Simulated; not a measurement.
# NbN: the cost of one run

Method: DFT PBEsol, scalar-relativistic, plane waves, PAW.

1 further run of the same task is left out (set aside as unsound or not needed).

**1. The starting structure**

Symmetry: P-6m2, No. 187, hexagonal system. Conventional cell: a = 2.940 Å, b = 2.940 Å, c = 2.790 Å, α = 90.00°, β = 90.00°, γ = 120.00°. Around Nb (site symmetry -6m2) lie 6 N at 2.20 Å. N (site symmetry -6m2) has 6 Nb at 2.20 Å as nearest neighbours.

Coordinates:

```cif
data_structure
_symmetry_space_group_name_H-M 'P 1'
_symmetry_Int_Tables_number 1
_cell_length_a 2.9400
_cell_length_b 2.9400
_cell_length_c 2.7900
_cell_angle_alpha 90.000
_cell_angle_beta 90.000
_cell_angle_gamma 120.000
_cell_volume 20.88
loop_
_atom_site_label
_atom_site_type_symbol
_atom_site_fract_x
_atom_site_fract_y
_atom_site_fract_z
_atom_site_occupancy
Nb1 Nb 0.00000 0.00000 0.50000 1
N1 N 0.66667 0.33333 0.00000 1
```

The structure comes from the Crystallography Open Database.

**2. A distortion of lower symmetry**

What differs from the listed cell: strain xx, yy, zz, yz, xz, xy = +1.5, +3.7, +5.3, +0.9, +0.0, +0.0 %; atoms moved by 0.10 Å root mean square, at most 0.10 Å.

input.yaml

```yaml
crystal:
  lattice:
    - [2.9837157402, 0.0, 0.0]
    - [-1.4918578701, 2.6404973358, 0.0226858662]
    - [0.0, 0.0248589, 2.9369493]
  atoms:
    - { symbol: Nb, position: [0.0168164256, 0.0336328512, 0.5185099785] }
    - { symbol: "N", position: [0.6498502411, 0.2997004821, -0.0185099785] }
basis:
  ecutwfc: 420
kpoints:
  mp_grid: { grid: [14, 14, 12] }
hamiltonian:
  xc: pbesol
scf:
  occupations: { method: gaussian, width: 0.1 }
output:
  forces: true
  stress: true
  eigenvalues: true
```

Started as:

```bash
$ dft run input.yaml --threads 1 --pin off --max-ram 1331MiB --backend cpu --events-out ev --progress --plain --runs-dir out
```

Q: Estimate wall time and peak memory on 1 thread of an x86-64 CPU, shared host.

About 19 s, with a peak of 0.55 GiB.
